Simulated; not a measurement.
**Co$_{2}$C: do energies and stresses tell the same story?**

These are results of DFT PBEsol, scalar-relativistic, plane waves, PAW, not measurements.

Settings: cutoff 420 eV, Γ-centred mesh 8×8×12 on the computed 6-atom cell, Gaussian smearing of 0.10 eV; no spin polarisation.

Relaxed cell: Pnnm, a = 4.301 Å, b = 4.313 Å, c = 2.841 Å, α = 90.00°, β = 90.00°, γ = 90.00°, 6 atoms in the primitive cell. Whether it is the stable form of this composition wasn't checked.

Energies at zero smearing and pressures from the stress tensor, at volumes with shape and atoms relaxed:
```tsv
V (Å³/atom)	E − E(first) (meV/atom)	P (GPa)
7.728	0.00	49.76
7.992	-68.40	34.01
8.255	-112.95	20.70
8.519	-137.34	9.45
8.782	-144.72	-0.01
9.045	-137.82	-8.01
9.309	-118.98	-14.62
9.660	-78.84	-21.54
```

Task: Check P = −dE/dV between neighbouring volumes, and get the bulk modulus from the pressures alone.

Result: With 1 eV/Å³ = 160.2 GPa:
```tsv
middle V (Å³/atom)	−ΔE/ΔV (GPa)	mean P (GPa)
7.860	41.596	41.881
8.123	27.091	27.351
8.387	14.833	15.073
8.650	4.490	4.722
8.914	-4.199	-4.006
9.177	-11.457	-11.313
9.485	-18.305	-18.082
```

The two differ by 0.28 GPa at most. The mean of two end pressures misses the average over a step by about ΔV² P″/12, up to 0.22 GPa here; with that taken off 0.09 GPa remains, from the smearing term (the stress is the derivative of the free energy), the finite cutoff, the mesh or the relaxation's tolerance. Around V = 8.782 Å³/atom, the two neighbours give B = −V ΔP/ΔV = 8.782 × 17.46 / 0.527 = 290.9 GPa, against B0 = 287.6 GPa from the Birch–Murnaghan fit of the energies.

A ferromagnetic start lost its moments in a first run, so spin was left out; other magnetic orders weren't tried.

Wall-clock times with 6 atoms in the input, where recorded: PBEsol fixed-volume relaxation (7 runs), 99 s to 2.5 min each on one thread of Arm Neoverse V2; PBEsol single point, 2.6 min on one thread of Arm Neoverse V2; PBEsol cell relaxation, 2.9 min on one thread of Arm Neoverse V1. Launch command: `dft run input.yaml --threads 1 --pin off --max-ram 2560MiB --backend cpu --events-out ev --progress --plain --runs-dir out`. The times give a sense of scale, and aren't a controlled comparison. The hosts were shared with other jobs. The program was a development build.
